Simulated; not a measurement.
This log comes from an electronic-structure code, run on Zn2SeS (R3m) from a database structure. Cell and atoms come from a relaxation with r2SCAN.

The cell given to it:
```
CELL_PARAMETERS angstrom
1.95392 1.12810 6.38727
-1.95392 1.12810 6.38727
0.00000 -2.25619 6.38727
ATOMIC_POSITIONS crystal
Zn 0.00377 0.00377 0.00377
Zn 0.49639 0.49639 0.49639
Se 0.62444 0.62444 0.62444
S 0.12539 0.12539 0.12539
```

Main lines of the log:
```
Pseudopotential: Zn, paw, valence charge 12, recommended cutoff 500 eV (meta_gga)
Pseudopotential: Se, paw, valence charge 16, recommended cutoff 500 eV (meta_gga)
Pseudopotential: S, paw, valence charge 6, recommended cutoff 500 eV (meta_gga)
Functional definition: r2SCAN
Crystal: 4 atoms, lattice volume = 84.473 Å³
Basis set: ecut = 500 eV, 2135 PW (Γ)
Bands: 28, of which v1, the nominal top of the filled ones, is band 23 counted from 1 (22 counted from 0)
Symmetry: 6 space group operations
Space group: R3m (ITA 160)
k-points: 13 of 64 (time reversal used)
preconditioner: auto → Resta (q_TF=auto, 2.465 Å⁻¹)  ε∞=5.3  [insulator: Δε(μ)=2.065 eV  ℏωp=24.2 eV]
Free energy (F): -13038.846937 eV
Fermi energy:    6.271730 eV
--- G₀W₀: contour deformation, 6 samples at zero and on the imaginary axis and 1 off it, 64 q-points, 137 empty bands' worth ---
    ik  band        ε_KS         Σx   Σc(E_QP)       V_xc       Z   E_QP_lin       E_QP  E_QP is
     0    22      6.2717   -22.3083     2.4183   -19.4456  0.7857     5.8249     5.8274  root
     0    23      6.2717   -22.3083     2.4183   -19.4456  0.7857     5.8249     5.8274  root
     0    24      8.3007    -9.0359    -3.6870   -13.1443  0.8090     8.7239     8.7220  root
     0    25      9.6131    -8.6514    -3.8724   -13.0586  0.8072    10.1514    10.1479  root
     3    22      5.6029   -21.9198     2.4890   -18.9621  0.7809     5.1314     5.1342  root
     3    23      5.7322   -21.6426     2.4890   -18.6745  0.7824     5.2501     5.2532  root
     3    24      9.6798    -8.6888    -3.8578   -13.0547  0.8044    10.1909    10.1878  root
     3    25     10.5831    -7.9240    -3.8318   -12.1735  0.8059    11.0030    11.0008  root
     6    22      5.2181   -21.1634     2.5175   -18.1626  0.7792     4.7316     4.7348  root
     6    23      5.2987   -21.0653     2.5594   -18.0075  0.7793     4.7967     4.8002  root
     6    24      9.4745    -8.3032    -3.7309   -12.4634  0.8085     9.9059     9.9038  root
     6    25      9.6283    -7.5261    -3.5326   -11.3178  0.8145     9.8881     9.8873  root
     7    22      6.1596   -21.9565     2.4079   -19.0977  0.7856     5.7059     5.7085  root
     7    23      6.1596   -21.9565     2.4079   -19.0977  0.7856     5.7059     5.7085  root
     7    24      9.0767    -9.2277    -3.7446   -13.4461  0.8024     9.5532     9.5505  root
     7    25      9.7771    -8.8268    -3.8698   -13.2311  0.8066    10.3151    10.3116  root
    11    22      4.3186   -20.4476     2.8040   -17.1008  0.7689     3.7711     3.7759  root
    11    23      4.6141   -20.0459     2.5474   -16.9729  0.7768     4.0843     4.0885  root
    11    24     10.4768    -8.0676    -3.7497   -12.2292  0.8071    10.8907    10.8887  root
    11    25     10.6038    -7.9689    -3.7619   -12.1205  0.8072    10.9953    10.9934  root
    12    22      6.0317   -21.4777     2.3858   -18.6345  0.7858     5.5715     5.5743  root
    12    23      6.0317   -21.4777     2.3858   -18.6345  0.7858     5.5715     5.5743  root
    12    24      9.4599    -8.3568    -3.9793   -12.8585  0.8012     9.9858     9.9823  root
    12    25     10.0354    -8.8016    -3.9304   -13.2685  0.8051    10.5756    10.5719  root
```

The points are ik 0 = (0, 0, 0) (Γ), ik 3 = (0, 1/4, 1/4), ik 6 = (0, -1/2, -1/2), ik 7 = (1/4, 1/4, 1/4), ik 11 = (1/4, -1/2, -1/4), ik 12 = (-1/2, -1/2, -1/2); band 23 is the last filled one.

Question: Reconstruct the input.

Answer:
```yaml
crystal:
  # lattice and atoms as above
kpoints:
  mp_grid: { grid: [4, 4, 4] }
hamiltonian:
  xc: r2scan
scf:
  occupations: { method: fixed }
gw:
  n_empty_bands: 137
  ecut_chi: 80
  qp_bands: [v2, c2]
  qp_kpoints: band_edges
  screening: { model: contour_deformation }
```
The quasiparticle table needs the gw block. This is the file that was run; thresholds and some counts can't be read off the log exactly.

Command: `dft run input.yaml --threads 2 --pin off --max-ram 3686MiB --backend cpu --events-out ev --progress --plain --runs-dir out`. Wall time 55 s on 2 threads of Intel(R) Xeon(R) 6975P-C (Granite Rapids), on a shared host; peak host memory 0.94 GiB.

Calculated for a static, non-magnetic cell.

Spin-orbit coupling is left out.
